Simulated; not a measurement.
**AlRh: the effect of functional**

Crystal: AlRh.

```
CELL_PARAMETERS angstrom
2.95734 0.00000 0.00000
0.00000 2.95734 0.00000
0.00000 0.00000 2.95734
ATOMIC_POSITIONS crystal
Rh 0.50000 0.50000 0.50000
Al 0.00000 0.00000 0.00000
```

The cell comes from a database or a generator and needn't be the stable form of this composition.

The cell isn't the ideal one: volume scaled by 0.98.

Alike in all runs:

```yaml
Program: an electronic-structure code
Task: single point
Potentials_or_basis: built-in PAW
k_mesh: 9 × 9 × 9
Occupations: fermi-dirac, width 0.05 eV
Spin: no spin polarisation
```

```csv
functional,cutoff,pressure (GPa)
LDA,420 eV (not typed: the program's choice for these potentials),-2.0
PBEsol,420 eV (not typed: the program's choice for these potentials),?
r2SCAN,500 eV (not typed: the program's choice for these potentials),4.5
```

Task: What does the run with functional PBEsol give?

Result: Pressure 3.2 GPa.

Caveats: the PAW data sets come from PBE, with cores solved anew for the run's functional, which leaves a small shift of forces and pressure.

Wall time of the runs with 2 atoms in the input: PBEsol single point, 1.3 s; LDA single point, 1.7 s; r2SCAN single point, 2.5 s. They ran on one thread of Intel Xeon at 2.3 GHz. Each time covers all that its run computed. The hosts were shared, so the times are rough. The program was a development build.
